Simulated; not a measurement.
Crystal: TiRh.

```xyz
2
Lattice="3.1152 0.0000 0.0000 0.0000 3.1152 0.0000 0.0000 0.0000 3.1152" Properties=species:S:1:pos:R:3 pbc="T T T"
Rh    0.0000    0.0000    0.0000
Ti    1.5576    1.5576    1.5576
```

The cell comes from a database or a generator and needn't be the stable form of this composition.

- Program: an electronic-structure code
- Task: relaxation of cell and atoms
- Functional: PBEsol
- Potentials or basis: built-in PAW
- Cutoff: 420 eV (not typed: the program's choice for these potentials)
- k mesh: 9 × 9 × 9
- Occupations: fermi-dirac, width 0.05 eV
- Spin: no spin polarisation

At the start: volume 15.12 Å³/atom.

Problem. How do energy, volume and symmetry change on relaxing?

Solution. It ends after 5 steps and the volume is 14.49 Å³/atom (-4.1 %); space group Pm-3m (No. 221, to 0.05 Å).

Step by step:
```
step  energy change (eV)  largest force (eV/Å)  volume (Å³)
   1              0.0000                0.0000        30.23
   2             -0.0032                0.0000        27.86
   3             -0.0326                0.0000        29.06
   4             -0.0327                0.0000        28.98
   5             -0.0324                0.0000        28.98
```

Final structure:
```
Rh Ti
1.0
     3.07165    0.00000    0.00000
     0.00000    3.07165    0.00000
     0.00000    0.00000    3.07165
Rh Ti
1 1
Direct
  0.00000 0.00000 0.00000
  0.50000 0.50000 0.50000
```

Caveat: the plane-wave basis is chosen anew once the cell has moved, so the energies of steps on either side of that aren't comparable; the PAW data sets come from PBE, with cores solved anew for the run's functional, which leaves a small shift of forces and pressure.

Time and hardware: the PBEsol cell relaxation behind this (2 atoms in its input) took 2.1 s (wall time) on 2 threads of Intel Xeon 6975P-C (Granite Rapids), with a peak memory of 0.35 GiB. Command: `dft run input.yaml --threads 2 --pin off --max-ram 5632MiB --backend cpu --events-out ev --progress --plain --runs-dir out`. The host was shared, so the time is rough. The program was a development build.
